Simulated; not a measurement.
Runs of the program on MgSe. It takes space group F-43m (No. 216, cubic). The conventional cell has a = 5.938 Å, b = 5.938 Å, c = 5.938 Å, α = 90.00°, β = 90.00°, γ = 90.00°. Around Se (site symmetry -43m) lie 4 Mg at 2.57 Å. Around Mg (site symmetry -43m) lie 4 Se at 2.57 Å. The cell comes from a database or a generator and needn't be the stable form of this composition.

```tsv
task	level	potentials or basis	k mesh	cutoff (eV)	basis error allowed	mesh quality	gap on the mesh (eV)	pressure (GPa)	V0 of scaled cells (Å³/atom)	B0 (GPa)
equation of state	PBEsol	all-electron LAPW, scalar-relativistic	8 × 8 × 8	-	0.001 eV/atom	not flagged	-	-	26.15	48
single point	HSE06	all-electron PAW datasets made for the crystal	6 × 6 × 6	250	-	not flagged	3.64	-	-	-
band structure	LDA	all-electron LAPW, scalar-relativistic	8 × 8 × 8	226	0.001 eV/atom	not flagged	2.40	-1.6	-	-
band structure	PBEsol	all-electron LAPW, scalar-relativistic	8 × 8 × 8	226	0.001 eV/atom	not flagged	2.52	0.0	-	-
single point	HSE06	all-electron PAW datasets made for the crystal	4 × 4 × 4	250	-	coarse	3.65	-	-	-
single point	PBE0	all-electron PAW datasets made for the crystal	4 × 4 × 4	250	-	coarse	(a)	-	-	-
single point	PBE0	all-electron PAW datasets made for the crystal	6 × 6 × 6	250	-	not flagged	(b)	-	-	-
equation of state	LDA	all-electron LAPW, scalar-relativistic	8 × 8 × 8	-	0.001 eV/atom	not flagged	-	-	25.32	51
```

Alike in all rows: no spin polarisation; cell as given; smearing fermi-dirac 0.05 eV.

Task: Fill in the values left out.

Result: (a) 4.32; (b) 4.29.

Caveats: some runs use coarse meshes.

A k mesh can miss the band edges, and the runs leave out spin-orbit coupling on Se.

Not every run made on this cell is shown here.

Wall time of the runs with 2 atoms in the input: PBEsol band structure, 14 s; LDA band structure, 15 s; LDA equation of state, 70 s; PBEsol equation of state, 78 s; PBE0 single point (2 runs), 23 s to 2.7 min each; HSE06 single point (2 runs), 38 s to 2.6 min each. They ran on one thread of AMD EPYC 7R43 (Zen 3) or Intel Xeon at 2.7 GHz. The times give a sense of scale, and aren't a controlled comparison. The hosts were shared with other jobs. The program was a development build.
